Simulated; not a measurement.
# Point defect: Zn interstitial in ZnSe₂

All numbers below come from DFT PBE, scalar-relativistic, plane waves, PAW. (420 eV cutoff, 2×2×2 k-mesh, shifted by half a step, Gaussian smearing of 0.01 eV, collinear spin in charge +1 alone)

Host crystal, relaxed:

```xyz
12
Lattice="6.3641 0.0000 0.0000 0.0000 6.3641 0.0000 0.0000 0.0000 6.3641" Properties=species:S:1:pos:R:3 pbc="T T T"
Zn    3.1820    3.1820    0.0000
Zn    3.1820    0.0000    3.1820
Zn    0.0000    3.1820    3.1820
Zn    0.0000    0.0000    0.0000
Se    0.6913    5.6728    2.4907
Se    5.6728    2.4907    0.6913
Se    2.4907    0.6913    5.6728
Se    3.8733    3.8733    3.8733
Se    5.6728    0.6913    3.8733
Se    0.6913    3.8733    5.6728
Se    3.8733    5.6728    0.6913
Se    2.4907    2.4907    2.4907
```

Supercell of 48 atoms, rows in host cell vectors: -1 1 1; 1 -1 1; 1 1 -1. Atoms relax at the host's cell, keeping the symmetry that the supercell leaves at the site. The cell is small, so energies carry finite-size errors of tenths of an eV. The host's Kohn–Sham gap is 0.72 eV. Atoms are taken from and returned to the elements' standard states. Charged cells are corrected for image charges with the computed static dielectric tensor (mean 25.6) and aligned with the host's potential at far atoms (alignment terms reach 0.20 eV). No band-filling term is added, and the Fermi level counts from the host's valence band top.

Defect: Zn interstitial at (0.143, 0.214, 0.250) of the host cell.

**Question.** What is the formation energy of the neutral defect?

**Answer.** 0.57 eV.

**Question.** Does the neutral defect carry a moment, and how do its surroundings relax?

**Answer.** The neutral run had no spin polarisation, so a moment wasn't tested. The nearest neighbours before are 1 Se at 2.14 Å, 1 Se at 2.15 Å, 1 Se at 2.25 Å, 1 Zn at 2.28 Å; after relaxation the atoms near the site are 1 Se at 2.45 Å, 3 Se at 2.46 Å; the largest move is 1.52 Å.

**Question.** Charges +2, +1, 0 were computed. Which is stable where in the gap?

**Answer.** Among the charges computed the stable one is 0 at the valence band top and stays so across the gap. In charge +2, +1 the extra carrier would gain by moving to a band edge of the host, so it isn't bound in the gap. In charge +2, +1 the cell has partly filled bands: a level of the defect may be part filled, the carrier may sit in the host's bands, or levels may cross between the k points, so transitions that involve it are doubtful. Other sites of the defect weren't tried. Levels between neighbouring charges: (+2/+1) -0.26 eV, (+1/0) -0.08 eV.

Run times: 6 of the runs behind this (inputs of 2 to 49 atoms) took 9.8 s to 16 min of wall time each (median 3.4 min), on 1 to 4 threads of Arm Neoverse V1 or Intel Xeon Platinum 8375C (Ice Lake), where recorded. For example: PBE single point (48 atoms), 33 s on 4 threads; PBE relaxation (3 runs, 49 atoms), 6.2 to 16 min each on 4 threads. Launch command of the longest: `dft run input.yaml --threads 4 --pin off --max-ram 10240MiB --backend cpu --events-out ev --progress --plain --runs-dir out`. Each time covers all that its run computed. Some machines were shared with other jobs. The program was a development build.
